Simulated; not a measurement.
Barrier of one jump, Ag in AlP

Computed with DFT PBEsol, scalar-relativistic, plane waves, PAW. Run with 420 eV cutoff, 2×2×2 k-mesh, shifted by half a step, Gaussian smearing of 0.02 eV, no spin polarisation.

Host crystal, relaxed:

```
CELL_PARAMETERS angstrom
0.00000 2.73556 2.73556
2.73556 0.00000 2.73556
2.73556 2.73556 0.00000
ATOMIC_POSITIONS crystal
Al 0.00000 0.00000 0.00000
P 0.75000 0.75000 0.75000
```

In a supercell of 32 host sites with charge +1, interstitial Ag hops to an equivalent place, moving 3.87 Å between the relaxed ends. Climbing-image nudged elastic band at fixed cell with images 0 (start) to 4 (end), the path measured over all atoms, converged to 0.05 eV/Å; the order of the saddle wasn't checked, and the small cell leaves errors of about a tenth of an eV.

Supercell rows in host cell vectors: 1 -3 1; -3 1 1; 1 1 -3. Ag was set at (0.500, 0.500, 0.500) of the host cell.

At the relaxed start Ag has 4 P at 2.48 Å, 3 Al at 2.80 Å, 3 Al at 2.81 Å.

(1) What barrier does the band give, and what surrounds the atom at the top?

Answers

(1) 0.54 eV at image 1, where Ag has 3 P at 2.41 Å, 1 Al at 2.48 Å, 2 Al at 2.49 Å.

Cost: 1 run of about 19 core-minutes, on Arm Neoverse V2 (shared hosts).